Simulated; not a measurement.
CrBr2:

```xyz
3
Lattice="3.7447 -1.8311 0.0000 3.7447 1.8311 0.0000 -0.7268 0.0000 6.4659" Properties=species:S:1:pos:R:3 pbc="T T T"
Br    2.0956    0.0000    4.9579
Br    4.6669    0.0000    1.5080
Cr    0.0000    0.0000    0.0000
```

The cell is a database's computed one.

Base run:

* Program: an electronic-structure code
* Functional: PBEsol
* Potentials or basis: all-electron LAPW, scalar-relativistic
* Cutoff: 250 eV (chosen from the basis error)
* Basis error allowed: 0.002 eV/atom
* k mesh: 8 × 8 × 4
* Occupations: fermi-dirac, width 0.05 eV
* Spin: collinear spin, ferromagnetic start
* Starting moments: [0.0, 0.0, 3.0] μB
* Hubbard terms: Cr d U = 6 eV

Its results: band gap on the k mesh 2.10 eV, indirect (least direct gap 2.31 eV); pressure 0.2 GPa; net moment 4.00 μB per cell; site moments Br -0.08; Cr +3.82 μB; largest force 0.147 eV/Å.

The run is repeated on the same cell with these changes: hubbard terms from Cr d U = 6 eV to Cr d U = 4 eV. What comes out?

Band gap on the k mesh 1.71 eV, indirect (least direct gap 1.94 eV); pressure -0.6 GPa; net moment 4.00 μB per cell; site moments Br -0.06; Cr +3.79 μB; largest force 0.089 eV/Å.

Caveats: the magnetic state may not be the lowest; U is the effective U less J, on atomic orbitals that reach past the spheres; this functional lacks dispersion, which binds the layers, so the pressure and a relaxed spacing across them are unreliable; the density of states is complete only up to the lowest level of the last band computed.

A k mesh can miss the band edges.

Of two timed runs behind this (inputs of 3 atoms), the shorter took 80 s of wall time and the longer 2.7 min, on 4 threads of Arm Neoverse V1. Launch command: `dft run input.yaml --threads 4 --pin off --max-ram 12288MiB --backend cpu --events-out ev --progress --plain --runs-dir out`. The hosts were shared, so the times are rough. The program was a development build.
